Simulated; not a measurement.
# Calculated electrostatic potentials at the F nuclei for YF3

Cell: a Materials Project structure (computed, not necessarily an observed phase), atoms as given.

```cif
data_YF3
_symmetry_space_group_name_H-M 'Pnma'
_symmetry_Int_Tables_number 62
_cell_length_a 6.3882
_cell_length_b 6.8562
_cell_length_c 4.3554
_cell_angle_alpha 90.000
_cell_angle_beta 90.000
_cell_angle_gamma 90.000
loop_
_atom_site_label
_atom_site_type_symbol
_atom_site_symmetry_multiplicity
_atom_site_Wyckoff_symbol
_atom_site_fract_x
_atom_site_fract_y
_atom_site_fract_z
Y Y 4 c 0.6308 0.7500 0.9367
F5 F 8 d 0.1655 0.4371 0.3814
F9 F 4 c 0.5218 0.2500 0.5860
```

One atom of each set is listed.

The numbers come from a DFT calculation (PBE, plane waves and PAW, scalar-relativistic, 420 eV cutoff, Γ-centred 3×3×5 k-points, Fermi–Dirac smearing 0.02 eV).

The potential at a nucleus is that of all electrons and the other nuclei. A higher potential binds the core electrons more strongly, so differences between sites of one element are the initial-state part of core-level shifts.

**Question.** Rank the F sites by the potential at the nucleus, lowest first, and give each against the lowest.
A. F5: 3 Y at 2.29–2.30 Å
B. F9: 3 Y at 2.30–2.48 Å

**Answer.** B (0.00 V), A (0.16 V).

The run behind this (16 atoms in its input) took 8.7 s (wall time) on one thread of Intel Xeon 6975P-C (Granite Rapids). Launch command: `dft run input.yaml --threads 1 --pin off --max-ram 3072MiB --backend cpu --events-out ev --progress --plain --runs-dir out`. The host was shared, and the program was a development build.
